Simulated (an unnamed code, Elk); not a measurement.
**Deep levels in Sb**

```
CELL_PARAMETERS angstrom
2.15060 1.24165 3.74400
-2.15060 1.24165 3.74400
0.00000 -2.48330 3.74400
ATOMIC_POSITIONS crystal
Sb 0.23364 0.23364 0.23364
Sb 0.76636 0.76636 0.76636
```

Atoms are numbered in the order listed.

The structure is an experimental refinement, used without relaxation.

Level of theory: DFT, PBE, all-electron APW+lo, Dirac cores, scalar-relativistic bands in Elk 11.2.3 with local patches.

The runs use a Γ-centred 8×8×8 k mesh, Fermi–Dirac smearing of 0.0272 eV, R·Kmax = 8 on the mean sphere radius, lmax = 10, no spin polarisation; the unnamed code's LAPW agrees with Elk's plain run of this crystal in finding no gap (where the two part, Elk's levels and gaps are left out).

Levels are Kohn–Sham eigenvalues in eV below the Fermi level. Cores are solved by the Dirac equation on point nuclei, without Breit or QED terms; the bands are scalar-relativistic. These are initial-state values: measured binding energies are usually larger (except deep s levels of the heaviest atoms), while splittings and shifts carry over better.

Task: List the core levels of Sb1.

Result: 1s 30281.2, 2s 4603.0, 2p1/2 4305.9, 2p3/2 4054.1, 3s 899.18, 3p1/2 777.76, 3p3/2 731.30, 3d3/2 516.99, 3d5/2 507.34, 4s 144.61, 4p1/2 103.56, 4p3/2 94.98.

Task: What are the spin–orbit splittings of the core shells of Sb1?

Result: 2p 251.8 eV, 3p 46.5 eV, 3d 9.7 eV, 4p 8.6 eV.

Shifts from these values (positive: deeper below the Fermi level) under changes of the run:

| change | Sb1 1s (eV) | Sb1 4p3/2 (eV) |
| --- | --- | --- |
| volume scaled by 0.95 | +0.06 | +0.08 |
| volume scaled by 1.05 | -0.07 | -0.09 |
| functional revPBE | ? | +0.08 |
| functional LDA | -35.18 | ? |
| volume scaled by 0.94 | +0.07 | +0.10 |
| volume scaled by 0.98 | +0.02 | +0.03 |
| volume scaled by 1.01 | -0.01 | -0.02 |
| volume scaled by 1.04 | -0.05 | -0.07 |
| volume scaled by 0.96 | +0.04 | +0.06 |
| volume scaled by 0.99 | +0.01 | +0.02 |
| volume scaled by 1.02 | -0.02 | -0.03 |
| volume scaled by 1.06 | -0.08 | -0.11 |

Task: Fill in "Sb1 4p3/2 (eV)" for the row "functional LDA".

Result: -0.45.

Task: Fill in "Sb1 1s (eV)" for the row "functional revPBE".

Result: +1.20.

Wall times with 2 atoms in the input: unnamed code, 35 s, on one thread of Arm Neoverse N1 or Intel Xeon 6975P-C (Granite Rapids), where recorded. The times give a sense of scale. Some hosts were shared with other jobs. The unnamed code was a development build.
